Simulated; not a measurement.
Relativity in LaCo$_{2}$As$_{2}$

```yaml
crystal:
  lattice:
    - [-2.02220, 2.02220, 5.26000]
    - [2.02220, -2.02220, 5.26000]
    - [2.02220, 2.02220, -5.26000]
  atoms:
    - { symbol: La, position: [0.00000, 0.00000, 0.00000] }
    - { symbol: Co, position: [0.75000, 0.25000, 0.50000] }
    - { symbol: Co, position: [0.25000, 0.75000, 0.50000] }
    - { symbol: As, position: [0.36199, 0.36199, 0.00000] }
    - { symbol: As, position: [0.63801, 0.63801, 0.00000] }
```

Atoms are numbered in the order listed.

The cell is a measured one (Crystallography Open Database entry 4002066); the temperature and pressure of the measurement aren't taken into account, and nothing was relaxed.

The magnetic state is the one reached from the start moments; no search over orders was made, so it needn't be the ground state.

One fixed cell is solved with PBE by LAPW (all electrons) under different relativistic treatments. Pressure is positive in compression.

The runs use a Γ-centred 12×12×12 k mesh, Fermi–Dirac smearing of 0.08 eV, basis error target 0.5 meV/atom, spin-polarised from start moments Co2 2, Co3 2 μB.

```
                                             setting  P (GPa)  force As4 z (eV/Å)
                                 scalar-relativistic     1.37              -0.083
                                    non-relativistic        ?               0.014
                            with spin–orbit coupling     1.37                   ?
scalar-relativistic, inner shells corrected to Dirac     1.38              -0.083
```

Question: What belongs in the row "with spin–orbit coupling", column "force As4 z (eV/Å)"?

Answer: -0.079.

Question: What belongs in the row "non-relativistic", column "P (GPa)"?

Answer: 3.10.

Cost: 4 timed runs behind this (inputs of 5 atoms) took 5.2 to 27 min of wall time each, on 2 threads of Intel Xeon 6975P-C (Granite Rapids). Launch command: `dft run input.yaml --threads 2 --pin off --max-ram 10240MiB --backend cpu --events-out ev --progress --plain --runs-dir out`. The hosts were shared, and the program was a development build.
